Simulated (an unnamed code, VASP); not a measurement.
## Ni: VASP beside the unnamed code

File INCAR:

```
PREC     = Accurate       # precision mode
ENCUT    = 520            # plane-wave cutoff, eV
EDIFF    = 1E-7           # SCF threshold, eV
ISMEAR   = -1             # smearing method
SIGMA    = 0.05           # smearing width, eV
LREAL    = F              # projectors in reciprocal space
LASPH    = T              # aspherical terms in the spheres
NELM     = 60             # most SCF steps
ALGO     = Normal         # electronic algorithm
ISIF     = 2              # what is computed and relaxed
LWAVE    = F              # write WAVECAR
LCHARG   = F              # write CHGCAR
GGA      = PE             # functional
NBANDS   = 11             # bands
```

KPOINTS

```
Automatic mesh
0
Gamma
  14 14 14
```

File POSCAR:

```
Ni
1.0
    0.0000000000      1.7716500000      1.7716500000
    1.7716500000      0.0000000000      1.7716500000
    1.7716500000      1.7716500000      0.0000000000
Ni
1
Direct
    0.0000000000      0.0000000000      0.0000000000
```

Input for the unnamed code:

```yaml
crystal:
  lattice:
    - [0.0, 1.77165, 1.77165]
    - [1.77165, 0.0, 1.77165]
    - [1.77165, 1.77165, 0.0]
  atoms:
    - { symbol: Ni, position: [0.0, 0.0, 0.0] }
hamiltonian:
  xc: pbe
  pseudopotentials: { kind: paw }
basis:
  ecutwfc: 420
kpoints:
  mp_grid: { grid: [14, 14, 14] }
scf:
  occupations: { method: fermi_dirac, width: 0.05 }
  lower_state_search: "off"
output:
  forces: true
  stress: true
```

Alike in both runs: task single point; functional PBE; k mesh 14 × 14 × 14; occupations fermi-dirac, width 0.05 eV; no spin polarisation.

|  | VASP | unnamed code |
| --- | --- | --- |
| version | VASP 6.6.1 | unnamed code |
| potentials or method | VASP PAW PBE potentials, release 64 (Ni) | PAW, plane waves, scalar-relativistic |
| plane-wave cutoff (eV) | 520 | 420 |
| valence electrons in the cell | 10 | 18 |

VASP gave:

| Quantity | Value |
| --- | --- |
| pressure (GPa) | -4.9 |

Task: What did the unnamed code give for the same quantities?

Result: Pressure (GPa): -5.0.

The two sets of potentials don't hold the same shells in valence.

Caveats: the run has no spin polarisation. Spin polarisation is off, so any magnetic state and its effect on volume and gap are missing.

How long it took:

- unnamed code: 0.73 s of wall time on 2 threads of an Arm Neoverse V1, started by `dft run input.yaml --threads 2 --pin off --max-ram 5120MiB --backend cpu --events-out ev --progress --plain --runs-dir out`.

Each run was timed once on a shared host, so it is rough. A run may also have computed things that aren't shown. The unnamed code was a development build.
